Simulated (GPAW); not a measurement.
## ScCu in GPAW: convergence with plane-wave cutoff (eV)

Input of the first run (plane-wave cutoff (eV) 200); the others differ in this setting and in those tied to it:

run.py

```python
from ase import Atoms
from ase.dft.bandgap import bandgap
from ase.io import write
from ase.units import GPa
from gpaw import GPAW, PW

atoms = Atoms(['Cu', 'Sc'],
              cell=[[3.256, 0.0, 0.0],
                    [0.0, 3.256, 0.0],
                    [0.0, 0.0, 3.256]],
              scaled_positions=[[0.0, 0.0, 0.0],
                                [0.5, 0.5, 0.5]],
              pbc=True)

calc = GPAW(mode=PW(200),
            xc='LDA',
            kpts={'size': (8, 8, 8), 'gamma': True},
            occupations={'name': 'fermi-dirac', 'width': 0.05},
            nbands=23,
            convergence={'density': 1e-05, 'energy': 1e-05},
            maxiter=100,
            txt='gpaw.txt')
atoms.calc = calc
energy = atoms.get_potential_energy()
forces = atoms.get_forces()
stress = atoms.get_stress()
calc.write('gs.gpw')
write('result.traj', atoms)
print(f'Energy: {energy:.6f} eV')
print('Forces (eV/A):')
print(forces.round(4))
print('Stress (GPa):', (stress / GPa).round(3))
print('Fermi level:', round(calc.get_fermi_level(), 4), 'eV')
print(f'Gap: {bandgap(calc)[0]:.4f} eV, direct: {bandgap(calc, direct=True)[0]:.4f} eV')
```

Potentials or basis: the program's PAW data sets (release 1.2.1) made for this functional, pw.

Run with:

```sh
$ OMP_NUM_THREADS=1 python run.py
```

Hardware: 1 thread of Arm Neoverse V1 (shared host).

```tsv
plane-wave cutoff (eV)	energy less the tightest run, at zero smearing (meV/atom)	pressure (GPa)	SCF cycles	CPU time (s)	peak memory (GiB)
200	1423.03	-81.85	13	7.9	0.12
250	273.25	-15.55	14	9.1	0.13
300	186.51	-8.66	14	11	0.13
350	145.50	-9.94	14	12	0.13
400	87.67	-10.17	14	13	0.14
500	26.91	-7.95	14	22	0.15
600	22.45	-7.52	14	20	0.16
800	5.91	-7.75	14	40	0.18
1000	0.00	-7.43	14	44	0.2
```

Not settled before the last step: the energy (to 1 meV/atom), the pressure (to 0.1 GPa). The tightest run that finished is the yardstick and may itself not be fully converged.

Caveat, for the tightest run too: with these Cu and Au data sets, volumes or pressures lay over 1.5 % or 2 GPa off other programs in two to four cells of ten.
